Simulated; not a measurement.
Crystal: Tc.

```
CELL_PARAMETERS angstrom
2.73936 0.00000 0.00000
-1.36968 2.37235 0.00000
0.00000 0.00000 8.76968
ATOMIC_POSITIONS crystal
Tc 0.66667 0.33333 0.75000
Tc 0.00000 0.00000 0.50000
Tc 0.33333 0.66667 0.25000
Tc 0.00000 0.00000 0.00000
```

Program: an electronic-structure code. Alike in all runs: task band structure; potentials or basis all-electron LAPW, scalar-relativistic; no spin polarisation; cell as given; k mesh 11 × 11 × 3; cutoff (eV) 243; smearing fermi-dirac 0.05 eV; basis error allowed 0.002 eV/atom.

Problem. Order these runs on this cell by their pressure, lowest first.
A. level r2SCAN
B. level PBE
C. level LDA
D. level PBEsol

Solution. C (-10.6 GPa), D (-5.3 GPa), A (-0.8 GPa), B (4.3 GPa).

Not every run made on this cell is shown here.

Cost: 4 timed runs behind this (inputs of 4 atoms) needed 63 to 72 s of wall time each, on 2 threads of Intel Xeon at 2.5 GHz (Skylake/Cascade Lake). The hosts were shared, so the times are rough. The program was a development build.
